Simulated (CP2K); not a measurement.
Runs of CP2K 2026.2 on InTe. Symmetry: Fm-3m, No. 225, cubic system. The conventional cell has a = 6.160 Å, b = 6.160 Å, c = 6.160 Å, α = 90.00°, β = 90.00°, γ = 90.00°. Te (site symmetry m-3m) has 6 In at 3.08 Å as nearest neighbours. In (site symmetry m-3m) has 6 Te at 3.08 Å as nearest neighbours. 

```tsv
level	potentials or basis	smearing	EPS_DEFAULT	NGRIDS	points a segment of the path (NPOINTS)	bands added on the path	CUTOFF of the grids	gap on the mesh (eV)	pressure (GPa)
LDA	GTH_POTENTIALS Te GTH-PADE-q6, In GTH-PADE-q13; TZVP-MOLOPT-PBE-GTH basis	fermi-dirac 0.01 eV	1.0E-9	5	6	2	450 Ry	none	(a)
PBE	POTENTIAL_UZH Te GTH-PBE-q6, In GTH-PBE-q13; TZVP-MOLOPT-PBE-GTH basis	fermi-dirac 0.05 eV	1.0E-9	4	10	6	450 Ry	none	3.4
PBEsol	POTENTIAL_UZH Te GTH-PBE-q6, In GTH-PBE-q13; TZVP-MOLOPT-PBE-GTH basis	fermi-dirac 0.05 eV	1.0E-9	4	10	2	450 Ry	none	1.1
PBE	POTENTIAL_UZH Te GTH-PBE-q6, In GTH-PBE-q13; TZVP-MOLOPT-PBE-GTH basis	fermi-dirac 0.05 eV	1.0E-10	4	8	2	450 Ry	none	3.4
r2SCAN	POTENTIAL_UZH Te GTH-SCAN-q6, In GTH-SCAN-q13; TZVP-MOLOPT-SCAN-GTH basis	fermi-dirac 0.0259 eV	1.0E-10	4	6	6	675 Ry	none	2.0
```

Alike in all rows: task band structure; no spin polarisation; cell as given; k mesh 8 × 8 × 8.

Question: Fill in the values left out.

Answer: (a) -1.0.

Caveats: spin-orbit coupling is left out, which moves the levels of the heavy elements; the basis of atomic orbitals isn't converged, which shifts pressures, moduli and gaps; the potentials were made for another functional, which shifts forces and pressure (some runs).

A k mesh can miss the band edges, and the runs leave out spin-orbit coupling on In, Te.

A gap of «none» marks a metal or a gap under the smearing width.

Wall times with 2 atoms in the input: LDA band structure, 46 s; PBEsol band structure, 53 s; PBE band structure (2 runs), 57 to 62 s each; r2SCAN band structure, 2.1 min. They ran on 2 threads of Arm Neoverse N1. Launch command: `OMP_NUM_THREADS=2 cp2k.psmp -i inte_bands.inp -o inte_bands.out`. This isn't a like-for-like benchmark. The hosts were shared with other jobs.
